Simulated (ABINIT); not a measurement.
# AlPt in ABINIT: convergence with cutoff

The system is AlPt.

```
CELL_PARAMETERS angstrom
3.09155 0.00000 0.00000
0.00000 3.09155 0.00000
0.00000 0.00000 3.09155
ATOMIC_POSITIONS crystal
Pt 0.50000 0.50000 0.50000
Al 0.00000 0.00000 0.00000
```

Measurements of this composition are mostly on another form, of space group No. 198.

- Program: ABINIT 10.8.3 (patched build)
- Task: single point
- Functional: PBE
- Potentials or basis: PseudoDojo NC SR PBE v0.5 standard
- Cutoff: 463 eV
- k mesh: 9 × 9 × 9
- Occupations: gaussian, width 0.05 eV
- Spin: no spin polarisation

These are the settings of the first run; the series varies cutoff, with any setting tied to it.

Hardware: 1 thread of Arm Neoverse V1, on a shared host.

| cutoff | energy less the tightest run, at zero smearing (meV/atom) | pressure (GPa) | SCF cycles | CPU time (s) | peak memory (GiB) |
| --- | --- | --- | --- | --- | --- |
| 17 Ha | 4221.64 | -111.37 | 8 | 11 | 0.06 |
| 21 Ha | 1676.37 | -62.42 | 8 | 15 | 0.06 |
| 25 Ha | 574.34 | -30.40 | 9 | 22 | 0.07 |
| 29.5 Ha | 134.78 | -10.75 | 8 | 23 | 0.07 |
| 35.5 Ha | 10.62 | -1.90 | 8 | 29 | 0.07 |
| 42 Ha | 0.80 | -0.59 | 8 | 40 | 0.08 |
| 48.5 Ha | 0.60 | -0.59 | 8 | 51 | 0.09 |
| 56.5 Ha | 0.21 | -0.58 | 9 | 65 | 0.1 |
| 67 Ha | 0.00 | -0.59 | 9 | 90 | 0.12 |

Against the tightest run, the energy stays within 1 meV/atom from 42 Ha on; the pressure stays within 0.1 GPa from 42 Ha on. The tightest run that finished is the yardstick and may itself not be fully converged.

Spin-orbit coupling is left out, which matters for the levels of Pt.
